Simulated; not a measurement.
Input for the program (plane-wave DFT, PAW):

```yaml
crystal:
  lattice:
    - [3.5930036536, 0.0, 0.0]
    - [0.0, 7.5506758825, 0.0]
    - [0.0, 0.0, 4.1810499183]
  atoms:
    - { symbol: Ti, position: [0.0, 0.5, 0.0507493117] }
    - { symbol: Ti, position: [0.5, 0.5, 0.5507514638] }
    - { symbol: Ti, position: [0.5, 0.0, 0.5507495141] }
    - { symbol: Ti, position: [0.0, 0.0, 0.0507494259] }
    - { symbol: Si, position: [0.0, 0.7499985125, 0.5507500909] }
    - { symbol: Si, position: [0.0, 0.2500014875, 0.5507500909] }
    - { symbol: Si, position: [0.5, 0.2500013677, 0.0507500514] }
    - { symbol: Si, position: [0.5, 0.7499986323, 0.0507500514] }
basis:
  ecutwfc: 420
kpoints:
  mp_grid: { grid: [10, 6, 10] }
hamiltonian:
  xc: pbe
scf:
  occupations: { method: gaussian, width: 0.1 }
output:
  forces: true
  stress: true
  eigenvalues: true
relax:
  adjacent_minimum: "off"
  f_tol: 0.01
  max_steps: 30
  cell: { stress_tol: 0.1, fix: [volume] }
```

Command:
```bash
dft run input.yaml --threads 2 --pin off --max-ram 5120MiB --backend cpu --events-out ev --progress --plain --runs-dir out
```

The calculation used DFT PBE, scalar-relativistic, plane waves, PAW.

From the run's log, abridged:

```
Warning: the atoms were moved onto the symmetric positions of the space group found under crystal.symmetry.tolerance 1.0e-5 (fractional; ...
Pseudopotentials: kind: paw
Pseudopotential: Ti, paw, valence charge 12, recommended cutoff 420 eV (normal)
Pseudopotential: Si, paw, valence charge 4, recommended cutoff 420 eV (normal)
Functional definition: PBE
Crystal: 8 atoms, lattice volume = 113.430 Å³
Basis set: ecut = 420 eV, 2189 PW (Γ), exchange–correlation on 50×108×60 points (8 copies of the dense FFT grid, shifted against one another)
Bands: 40, of which v1, the nominal top of the filled ones, is band 32 counted from 1 (31 counted from 0)
Symmetry: 32 space group operations
Space group: Cmmm (ITA 65), of the structure as read, at distance tolerance 4.8e-5 Å
k-points: 144 of 600
Initial density: superposition of atomic densities (neutral atoms: chi_scale 0, normalization atom), corrected by the library's trained network
Initial wavefunctions: pseudopotential atomic-orbital guess
Functional: x = pbe(κ = 0.804, μ = 0.21951497), c = pbe(β = 0.06672455)
SCF iter   1: F=—  HF=-12546.130215 eV  |F-HF|=—  |Δ(HF+E_count)|=         —  Δρ=3.89e-3  dr2=1.08e-2  ethr=1.77e-3  ⟨swp⟩=5.8  Hψ=23826  notcnv=0
SCF iter   2: F=—  HF=-12546.128175 eV  |F-HF|=—  |Δ(HF+E_count)|=   2.04e-3  Δρ=2.08e-3  dr2=2.99e-3  ethr=1.69e-5  ⟨swp⟩=1.8  Hψ=7395  notcnv=0  defer=1
SCF iter   3: F=—  HF=-12546.128064 eV  |F-HF|=—  |Δ(HF+E_count)|=   1.10e-4  Δρ=3.75e-4  dr2=1.11e-4  ethr=4.68e-6  ⟨swp⟩=2.4  Hψ=8009  notcnv=0  defer=1
SCF iter   4: F=—  HF=-12546.128056 eV  |F-HF|=—  |Δ(HF+E_count)|=   8.76e-6  Δρ=5.86e-5  dr2=3.08e-6  ethr=1.74e-7  ⟨swp⟩=1.5  Hψ=6010  notcnv=0  defer=1
SCF iter   5: F=—  HF=-12546.128031 eV  |F-HF|=—  |Δ(HF+E_count)|=   2.49e-5  Δρ=1.38e-5  dr2=1.45e-7  ethr=4.81e-9  ⟨swp⟩=2.1  Hψ=7842  notcnv=0  defer=1
SCF iter   6: F=-12546.128031 eV  HF=-12546.128031 eV  |F-HF|=4.92e-9  |Δ(HF+E_count)|=   2.91e-8  Δρ=3.67e-6  dr2=1.27e-8  ethr=1.56e-10  ⟨swp⟩=8.5  Hψ=20827  notcnv=0
SCF 1 converged in 6 iterations: F = -12546.128031 eV  dr2 = 1.27e-8
relax step   1: F+E_penalty+E_count = -12546.12803083 eV  Δ(F+E_penalty+E_count) = +0.000e0 eV  max|allowed force component| = 3.797e-26 eV/Å  Δτ_max = 0.0000 Å  P = +4.434 GPa  Ω = 113.430 Å³  fix = [volume]  reactions: volume +4.434 GPa (6 SCF iters, dr2 threshold 1.00e-7 eV, accepted)
Basis set: ecut = 420 eV, 2193 PW (Γ), exchange–correlation on 50×108×60 points (8 copies of the dense FFT grid, shifted against one another)
Initial density: handed on by an earlier stage of this run
Initial wavefunctions: those handed on with the density
SCF iter   1: F=—  HF=-12546.130518 eV  |F-HF|=—  |Δ(HF+E_count)|=         —  Δρ=7.01e-4  dr2=6.56e-4  ethr=7.53e-7  ⟨swp⟩=2.5  Hψ=26574  notcnv=0
SCF iter   2: F=—  HF=-12546.130414 eV  |F-HF|=—  |Δ(HF+E_count)|=   1.04e-4  Δρ=3.77e-4  dr2=1.70e-4  ethr=7.53e-7  ⟨swp⟩=1.9  Hψ=6827  notcnv=0
SCF iter   3: F=—  HF=-12546.130379 eV  |F-HF|=—  |Δ(HF+E_count)|=   3.50e-5  Δρ=8.37e-5  dr2=1.01e-5  ethr=2.66e-7  ⟨swp⟩=2.2  Hψ=7364  notcnv=0
SCF iter   4: F=-12546.130377 eV  HF=-12546.130377 eV  |F-HF|=2.10e-7  |Δ(HF+E_count)|=   2.30e-6  Δρ=2.02e-5  dr2=4.44e-7  ethr=1.57e-8  ⟨swp⟩=2.0  Hψ=7583  notcnv=0
SCF iter   5: F=-12546.130377 eV  HF=-12546.130377 eV  |F-HF|=3.48e-9  |Δ(HF+E_count)|=   7.84e-8  Δρ=4.54e-6  dr2=1.65e-8  ethr=6.94e-10  ⟨swp⟩=2.2  Hψ=8504  notcnv=0
SCF iter   6: F=-12546.130377 eV  HF=-12546.130377 eV  |F-HF|=1.78e-10  |Δ(HF+E_count)|=  8.24e-10  Δρ=7.46e-7  dr2=5.89e-10  ethr=2.58e-11  ⟨swp⟩=1.4  Hψ=16835  notcnv=0
the search or the solves at the SCF's close seem to have found levels that the self-consistency loop had missed (the run counts 1). By its estimate they hold under 1e-12 electrons; where the run keeps them, the occupations were computed again with them
SCF 2 converged in 6 iterations: F = -12546.130377 eV  dr2 = 5.89e-10
relax step   2: F+E_penalty+E_count = -12546.13037670 eV  Δ(F+E_penalty+E_count) = -2.346e-3 eV  max|allowed force component| = 6.543e-26 eV/Å  Δτ_max = 0.0000 Å  P = +4.267 GPa  Ω = 113.430 Å³  energy of the carried Pulay correction = +4.486e-6 eV  fix = [volume]  reactions: volume +4.267 GPa (6 SCF iters, dr2 threshold 8.00e-7 eV, accepted)
SCF iter   1: F=—  HF=-12546.131225 eV  |F-HF|=—  |Δ(HF+E_count)|=         —  Δρ=6.72e-4  dr2=3.87e-4  ethr=5.07e-7  ⟨swp⟩=2.7  Hψ=27407  notcnv=0
SCF iter   2: F=—  HF=-12546.131193 eV  |F-HF|=—  |Δ(HF+E_count)|=   3.23e-5  Δρ=3.76e-4  dr2=1.07e-4  ethr=5.07e-7  ⟨swp⟩=1.5  Hψ=6175  notcnv=0
SCF iter   3: F=—  HF=-12546.131170 eV  |F-HF|=—  |Δ(HF+E_count)|=   2.30e-5  Δρ=7.73e-5  dr2=6.29e-6  ethr=1.67e-7  ⟨swp⟩=1.8  Hψ=6597  notcnv=0
SCF iter   4: F=—  HF=-12546.131169 eV  |F-HF|=—  |Δ(HF+E_count)|=   9.69e-7  Δρ=1.76e-5  dr2=2.82e-7  ethr=9.83e-9  ⟨swp⟩=2.4  Hψ=8399  notcnv=0
SCF iter   5: F=-12546.131169 eV  HF=-12546.131169 eV  |F-HF|=1.10e-9  |Δ(HF+E_count)|=   1.97e-8  Δρ=3.20e-6  dr2=7.56e-9  ethr=4.41e-10  ⟨swp⟩=2.1  Hψ=7640  notcnv=0
SCF iter   6: F=-12546.131169 eV  HF=-12546.131169 eV  |F-HF|=1.04e-10  |Δ(HF+E_count)|=  7.09e-11  Δρ=5.59e-7  dr2=3.44e-10  ethr=1.18e-11  ⟨swp⟩=1.3  Hψ=16764  notcnv=0
SCF 3 converged in 6 iterations: F = -12546.131169 eV  dr2 = 3.44e-10
relax step   3: F+E_penalty+E_count = -12546.13116919 eV  Δ(F+E_penalty+E_count) = -7.925e-4 eV  max|allowed force component| = 2.233e-25 eV/Å  Δτ_max = 0.0000 Å  P = +4.130 GPa  Ω = 113.430 Å³  energy of the carried Pulay correction = +1.448e-5 eV  fix = [volume]  reactions: volume +4.130 GPa (6 SCF iters, dr2 threshold 2.71e-7 eV, accepted)
Initial wavefunctions: pseudopotential atomic-orbital guess (no wavefunctions were taken with the density)
SCF iter   1: F=—  HF=-12546.131156 eV  |F-HF|=—  |Δ(HF+E_count)|=         —  Δρ=7.93e-5  dr2=1.56e-7  ethr=1.51e-7  ⟨swp⟩=3.1  Hψ=37282  notcnv=0
SCF iter   2: F=—  HF=-12546.131156 eV  |F-HF|=—  |Δ(HF+E_count)|=   5.57e-7  Δρ=4.02e-5  dr2=3.99e-8  ethr=2.45e-10  ⟨swp⟩=2.0  Hψ=8068  notcnv=0
SCF iter   3: F=—  HF=-12546.131160 eV  |F-HF|=—  |Δ(HF+E_count)|=   3.88e-6  Δρ=8.79e-7  dr2=3.41e-10  ethr=6.23e-11  ⟨swp⟩=1.0  Hψ=5761  notcnv=0
SCF iter   4: F=-12546.131160 eV  HF=-12546.131160 eV  |F-HF|=2.36e-11  |Δ(HF+E_count)|=  7.93e-10  Δρ=2.57e-7  dr2=2.43e-11  ethr=1.00e-12  ⟨swp⟩=2.1  Hψ=7309  notcnv=0
SCF iter   5: F=-12546.131160 eV  HF=-12546.131160 eV  |F-HF|=0.00e0  |Δ(HF+E_count)|=  2.18e-11  Δρ=1.04e-7  dr2=6.18e-12  ethr=1.00e-12  ⟨swp⟩=1.0  Hψ=5760  notcnv=0
SCF iter   6: F=-12546.131160 eV  HF=-12546.131160 eV  |F-HF|=3.64e-12  |Δ(HF+E_count)|=  3.64e-12  Δρ=1.49e-8  dr2=2.18e-13  ethr=1.00e-12  ⟨swp⟩=1.0  Hψ=5760  notcnv=0
SCF iter   7: F=-12546.131160 eV  HF=-12546.131160 eV  |F-HF|=0.00e0  |Δ(HF+E_count)|=    0.00e0  Δρ=3.65e-9  dr2=5.52e-15  ethr=1.00e-12  ⟨swp⟩=1.0  Hψ=5760  notcnv=0
SCF iter   8: F=-12546.131160 eV  HF=-12546.131160 eV  |F-HF|=1.82e-12  |Δ(HF+E_count)|=  3.64e-12  Δρ=1.44e-9  dr2=1.81e-15  ethr=1.00e-12  ⟨swp⟩=1.3  Hψ=12332  notcnv=0
the search or the solves at the SCF's close seem to have found levels that the self-consistency loop had missed (the run counts 1). By its estimate they hold under 1e-12 electrons; where the run keeps them, the occupations were computed again with them
SCF 4 converged in 8 iterations: F = -12546.131160 eV  dr2 = 1.81e-15
SCF converged after 8 iterations
Free energy (F): -12546.131160 eV
Harris-Foulkes:  -12546.131160 eV  (|F-HF|=1.82e-12)
Internal energy: -12546.108787 eV  (E = F + TS)
E sigma→0 (E₀):  -12546.119974 eV
Entropy (-TS):   -0.022373 eV (-2.797 meV/atom)
Fermi energy:    13.891987 eV
--- Per-component energies (eV) ---
  E_band       = -482.078141
  E_kinetic    = 1273.254551
  E_local      = -3777.452129  (includes V_loc(G=0)·N_el)
  E_nonlocal   = 136.022744
  E_hartree    = 1636.346257
  E_xc         = -621.074389
  E_vxc        = -689.017707  (∫ρ·V_xc dr)
  E_paw        = -6243.877656  (= ΣΔE_a)
  E_vpaw       = -697.578676  (= ΣTr[D̂ρ^β])
  E_aug_tail   = 0.000559  (compensation charges beyond the density's cutoff)
  E_ewald      = -4949.328724
  E_smearing   = -0.022373  (= −TS)
--- Forces (eV/Å), atoms counted from 1 ---
  atom   1  Ti     0.00000000     0.00000000     0.00000000
  atom   2  Ti     0.00000000     0.00000000     0.00000000
  atom   3  Ti     0.00000000     0.00000000     0.00000000
  atom   4  Ti     0.00000000     0.00000000     0.00000000
  atom   5  Si     0.00000000     0.00000000     0.00000000
  atom   6  Si     0.00000000     0.00000000     0.00000000
  atom   7  Si     0.00000000     0.00000000     0.00000000
  atom   8  Si     0.00000000     0.00000000     0.00000000
--- Stress (GPa, compression-positive) ---
        4.104570       0.000000       0.000000
        0.000000       4.187781       0.000000
        0.000000       0.000000       4.096209
  P = ⅓ Tr σ = 4.1295 GPa (41.295 kbar)
--- Band table (eV; the first three rows and the last of 144) ---
  k-point 0: bands = ["-42.7367", "-42.7347", "-42.5771", "-42.5757", "-19.2251", "-19.2201", "-19.2086", "-19.1617", "-19.1485", "-19.1445", "-19.0347", "-19.0071", "-18.7104", "-18.7086", "-18.5990", "-18.5974", "1.9283", "3.2953", "7.2667", "8.0712", "8.9378", "9.9382", "10.1275", "10.3506", "10.9444", "11.3579", "12.0759", "12.2302", "12.5704", "12.6497", "12.9465", "12.9505", "13.4848", "14.3912", "14.6199", "15.6174", "15.6481", "16.0966", "16.2940", "16.4287"]
  k-point 1: bands = ["-42.7328", "-42.7309", "-42.5810", "-42.5796", "-19.2112", "-19.2062", "-19.2042", "-19.1578", "-19.1381", "-19.1342", "-19.0389", "-19.0108", "-18.7215", "-18.7196", "-18.6159", "-18.6141", "2.0171", "3.3604", "7.3657", "7.6821", "8.3643", "9.9662", "10.2576", "10.4185", "11.4352", "11.6145", "12.0445", "12.2802", "12.6942", "12.8436", "12.9077", "13.0241", "13.5297", "14.4327", "14.4354", "15.5819", "15.5848", "15.9757", "16.2450", "16.3870"]
  k-point 2: bands = ["-42.7215", "-42.7196", "-42.5924", "-42.5909", "-19.1915", "-19.1705", "-19.1654", "-19.1468", "-19.1079", "-19.1041", "-19.0509", "-19.0217", "-18.7535", "-18.7515", "-18.6644", "-18.6620", "2.2813", "3.5558", "6.8248", "7.4030", "7.6546", "10.0168", "10.5706", "10.6210", "11.6489", "11.9720", "12.4236", "12.5988", "12.8147", "12.8570", "13.2423", "13.6156", "13.6618", "13.9502", "14.5541", "15.4050", "15.4295", "15.4931", "15.9151", "16.0681"]
  k-point 143: bands = ["-42.6530", "-42.6530", "-42.6530", "-42.6530", "-19.2866", "-19.2866", "-19.2866", "-19.2866", "-19.0950", "-19.0950", "-19.0950", "-19.0950", "-18.6069", "-18.6069", "-18.6069", "-18.6069", "6.0002", "6.0002", "6.0002", "6.0002", "8.0018", "8.0018", "8.0018", "8.0018", "11.0591", "11.0591", "11.0591", "11.0591", "12.8366", "12.8366", "12.8366", "12.8366", "15.6504", "15.6504", "15.6504", "15.6504", "16.0928", "16.0928", "16.0928", "16.0928"]
--- Relaxed structure (3 steps of the walk, 3 accepted, 1 SCFs on fresh bases) ---
  F+E_penalty+E_count = -12546.13115996 eV   max|allowed force component| = 1.939e-25 eV/Å   (the final SCF, on the basis selected at the relaxed cell)
  cell:  # Å, volume = 113.4302 Å³
    - [3.60730238, 0.0, 0.0]
    - [0.0, 7.58192013, 0.0]
    - [0.0, 0.0, 4.14731559]
  atoms:
    - { symbol: Ti, position: [0.0, 0.5, 0.05075000] }
    - { symbol: Ti, position: [0.5, 0.5, 0.55075000] }
    - { symbol: Ti, position: [0.5, 0.0, 0.55075000] }
    - { symbol: Ti, position: [0.0, 0.0, 0.05075000] }
    - { symbol: Si, position: [0.0, 0.74999999, 0.55075000] }
    - { symbol: Si, position: [0.0, 0.25, 0.55075000] }
    - { symbol: Si, position: [0.5, 0.25, 0.05075000] }
    - { symbol: Si, position: [0.5, 0.74999999, 0.05075000] }
```

The relaxation met its thresholds.

The run took 26 s on 2 threads of AMD EPYC 9R45 96-Core Processor (Zen 5), with other jobs on the host, peak memory 0.83 GiB.